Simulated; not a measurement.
# MoS₂: ⁹⁵Mo NMR of the central transition

Cell: a computed structure from the Materials Project (it need not be an observed phase) whose atoms were relaxed with PBE, the cell held.

Space group P6_3/mmc (No. 194); a = 3.1854, c = 13.1784 Å, γ = 120.00°.

```csv
site,Wyckoff,site symmetry,x,y,z
Mo,2b,-6m2,0.0000,0.0000,0.2500
S,4f,3m.,0.3333,0.6667,0.3684
```

One atom of each set is listed.

All values are calculated (DFT, PBE, plane waves and PAW, scalar-relativistic, collinear spin, 420 eV cutoff, Γ-centred 11×11×3 k-points, Fermi–Dirac smearing 0.02 eV), not measured. Start moments as typed (μB): 2 on each Mo, none on the rest.

⁹⁵Mo has I = 5/2 and Q = -22.00 mb (Pyykkö 2018); at 16.4 T its Larmor frequency is ν₀ = 45.7 MHz (from the bare nuclear moment; shielding lowers the observed one by a per cent or two). Only the quadrupole interaction is simulated: positions count from each site's isotropic chemical shift, and J coupling is left out, as are shift anisotropy and dipolar coupling, which fast spinning averages.

Simulated pattern of one Mo site (fast magic-angle spinning, Gaussian broadening 0.1 kHz):

offset (kHz), height and a bar:
```
   -5.664          0 
   -5.531          0 
   -5.398          3 #
   -5.265          4 #
   -5.132          4 #
   -4.999          4 #
   -4.866          4 #
   -4.733          5 #
   -4.600          5 #
   -4.467          5 #
   -4.334          5 #
   -4.200          5 ##
   -4.067          5 ##
   -3.934          5 ##
   -3.801          5 ##
   -3.668          6 ##
   -3.535          7 ##
   -3.402         70 #####################
   -3.269         68 ####################
   -3.136         46 ##############
   -3.003         40 ############
   -2.870         35 ###########
   -2.737         34 ##########
   -2.604         32 ##########
   -2.471         32 ##########
   -2.338         31 #########
   -2.205         31 #########
   -2.072         31 #########
   -1.939         32 ##########
   -1.806         33 ##########
   -1.673         34 ##########
   -1.540         36 ###########
   -1.407         38 ###########
   -1.274         42 #############
   -1.141         48 ##############
   -1.008         60 ##################
   -0.875        100 ##############################
   -0.742         66 ####################
   -0.608          0 
   -0.475          0
```

Q: Which |C_Q| and η does the pattern imply?

A: The pattern spans 4.66 kHz before broadening and its centre of gravity is at -2.17 kHz, which fixes P_Q; the places of the horns and steps fix η. That gives P_Q = 4.07 MHz, |C_Q| = 4.07 MHz and η = 0.00. The sign of C_Q can't be read from the pattern.

An axis of threefold or higher order runs through Mo, so V_zz lies along it and η is zero.

Without spin–orbit coupling (the program notes it for Mo) the gradients can shift by some per cent, and by up to a factor of two, as the program warns. The start moments die out, and the run ends without spin.

Run time: the run behind this (6 atoms in its input) needed 20 s (wall time) on 4 threads of Intel Xeon Platinum 8259CL (Skylake/Cascade Lake), with a peak memory of 0.68 GiB. Command: `dft run input.yaml --threads 4 --pin off --max-ram 10240MiB --backend cpu --events-out ev --progress --plain --runs-dir out`. The host was shared, so the time is rough. The program was a development build.
